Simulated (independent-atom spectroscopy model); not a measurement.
Simulated for a thin foil from relativistic binary-encounter-Bethe cross sections with tabulated yields, Coster-Kronig feeding and branching; no absorption or detector response. Only a fixed set of main lines is modelled (Kα, Kβ; from Sc Lℓ, Lη, Lα, Lβ1-4,6,15, Lγ1-3; from Gd Mα and Mβ, which are rough), and Siegbahn partners within 80 eV are merged at their weighted mean. Lines under 0.5 % are left out. Conditions: 80 keV beam, spectrum up to 20 keV.

Question: Every element of the compound shows at least one peak. Which elements are present, and in what ratio?

```tsv
energy (keV)	relative intensity
0.525	100.0
0.743	2.6
0.760	0.66
0.851	34.9
0.868	9.6
0.940	1.8
1.686	3.0
1.762	1.1
1.922	75.9
1.996	32.3
2.068	4.8
2.347	0.66
3.954	1.2
4.465	31.0
4.827	13.7
4.897	5.4
5.157	4.9
5.531	2.2
5.804	1.2
7.472	30.8
8.265	4.2
14.933	30.5
16.734	4.9
17.013	0.67
```

In this model the signal per atom, relative to the largest, is 0.527 for the peak at 0.525, 0.919 for the peak at 0.851, 1.00 for the peak at 1.922, 0.817 for the peak at 4.465.

Answer: BaY₂NiO₅. Assignments: 0.525 O Kα1,2, 0.743 Ni Lℓ, 0.760 Ni Lη, 0.851 Ni Lα1,2, 0.868 Ni Lβ1, 0.940 Ni Lβ3,4, 1.686 Y Lℓ, 1.762 Y Lη, 1.922 Y Lα1,2, 1.996 Y Lβ1, 2.068 Y Lβ3,4, 2.347 Y Lγ2,3, 3.954 Ba Lℓ, 4.465 Ba Lα1,2, 4.827 Ba Lβ1, 4.897 Ba Lβ3,4, 5.157 Ba Lβ2,15, 5.531 Ba Lγ1, 5.804 Ba Lγ2,3, 7.472 Ni Kα1,2, 8.265 Ni Kβ1,3, 14.933 Y Kα1,2, 16.734 Y Kβ1,3, 17.013 Y Kβ2. Intensity over signal per atom gives O 100.0/0.527 ≈ 190, Ni 34.9/0.919 ≈ 38, Y 75.9/1.00 ≈ 76, Ba 31.0/0.817 ≈ 38, in the ratio 5 : 1 : 2 : 1.
